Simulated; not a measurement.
AlNi: the effect of functional

Crystal: AlNi.

```
Ni Al
1.0
     2.86166    0.00000    0.00000
     0.00000    2.86166    0.00000
     0.00000    0.00000    2.86166
Ni Al
1 1
Direct
  0.50000 0.50000 0.50000
  0.00000 0.00000 0.00000
```

The cell isn't the ideal one: volume scaled by 0.98.

Alike in all runs:

| Quantity | Value |
| --- | --- |
| Program | unnamed code |
| Task | single point |
| Potentials or basis | all-electron LAPW, scalar-relativistic |
| Cutoff | 260 eV (chosen from the basis error) |
| Basis error allowed | 0.001 eV/atom |
| k mesh | 9 × 9 × 9 |
| Occupations | fermi-dirac, width 0.05 eV |
| Spin | collinear spin, ferromagnetic start |
| Starting moments | [1.0, 0.0] μB |

One run gave: pressure -5.5 GPa. Which functional did it use?
A. LDA
B. PBEsol
C. r2SCAN

A.

| functional | pressure (GPa) |
| --- | --- |
| LDA | -5.5 |
| PBEsol | 0.0 |
| r2SCAN | 0.3 |

Caveats: the starting moments weren't kept.

Wall time of the runs with 2 atoms in the input: LDA single point, 8.7 s; PBEsol single point, 9.4 s; r2SCAN single point, 19 s. They ran on 2 threads of Arm Neoverse V1. The times give a sense of scale, and aren't a controlled comparison. The hosts were shared with other jobs. The program was a development build.
